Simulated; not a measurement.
Structure: a 2-atom cell of TlI started from a crystallographic database, at its r2SCAN+rVV10 minimum. Space group Pm-3m (No. 221), cubic; conventional cell a = 4.186 Å, 36.69 Å³ an atom. Tl is surrounded by 8 I at 3.63 Å; I is surrounded by 8 Tl at 3.63 Å.

```cif
data_structure
_symmetry_space_group_name_H-M 'P 1'
_symmetry_Int_Tables_number 1
_cell_length_a 4.1864
_cell_length_b 4.1864
_cell_length_c 4.1864
_cell_angle_alpha 90.000
_cell_angle_beta 90.000
_cell_angle_gamma 90.000
_cell_volume 73.37
loop_
_atom_site_label
_atom_site_type_symbol
_atom_site_fract_x
_atom_site_fract_y
_atom_site_fract_z
_atom_site_occupancy
Tl1 Tl 0.00000 0.00000 0.00000 1
I1 I 0.50000 0.50000 0.50000 1
```

3 runs of a PAW code on this cell differ in the functional (and in the settings that go with it). Levels are in eV from each run's valence top; v1 is the last filled band, c1 the first empty one.

Run A, mean stress +1.3 GPa (compression positive):
```
point     v4     v3     v2     v1    c1    c2
    Γ  -4.61  -1.19  -1.19  -1.19  6.51  6.51
    X  -6.08  -0.54  -0.54   0.00  2.57  5.54
    M  -4.33  -3.19  -3.19  -0.36  5.63  5.63
```

Run B, mean stress +1.1 GPa (compression positive):
```
point     v4     v3     v2     v1    c1    c2
    Γ  -4.54  -1.13  -1.13  -1.13  6.75  6.75
    X  -5.93  -0.49  -0.49  -0.03  2.80  5.67
    M  -4.30  -3.06  -3.06  -0.33  5.74  5.74
```

Run C, mean stress -2.0 GPa (compression positive):
```
point     v4     v3     v2     v1    c1    c2
    Γ  -4.64  -1.03  -1.03  -1.03  5.67  5.67
    X  -5.76  -0.39  -0.39  -0.10  1.70  4.58
    M  -4.33  -2.91  -2.91  -0.24  4.63  4.63
```

Q: Match the runs to LDA, r2SCANh, HSE06.

A: A is HSE06, B is r2SCANh, C is LDA. In order of the gap: LDA 1.44, HSE06 2.21, r2SCANh 2.38 eV.

Calculated for a static, non-magnetic cell.

Spin-orbit coupling is left out; in compounds of Pb, Bi, Tl or Hg it can lower a gap by up to about 1 eV, split its edges or invert the bands.

The stress of a hybrid is loosely converged in these runs.

The meshes of the hybrids are coarse, so their gaps aren't converged to the digits shown.

Cost: 6 timed runs behind this (inputs of 2 atoms) took 1.4 to 41 s of wall time each (median 8.6 s), on 2 threads (processor not recorded). For example: LDA single point, 1.4 s; r2SCAN+rVV10 relaxation, 15 s; HSE06 single point, 36 s; r2SCANh single point, 41 s. Launch command: `dft run input.yaml --threads 2 --pin off --max-ram 2211MiB --backend cpu --events-out ev --progress --plain --runs-dir out`. The times give a sense of scale, and aren't a controlled comparison. The program was a development build.
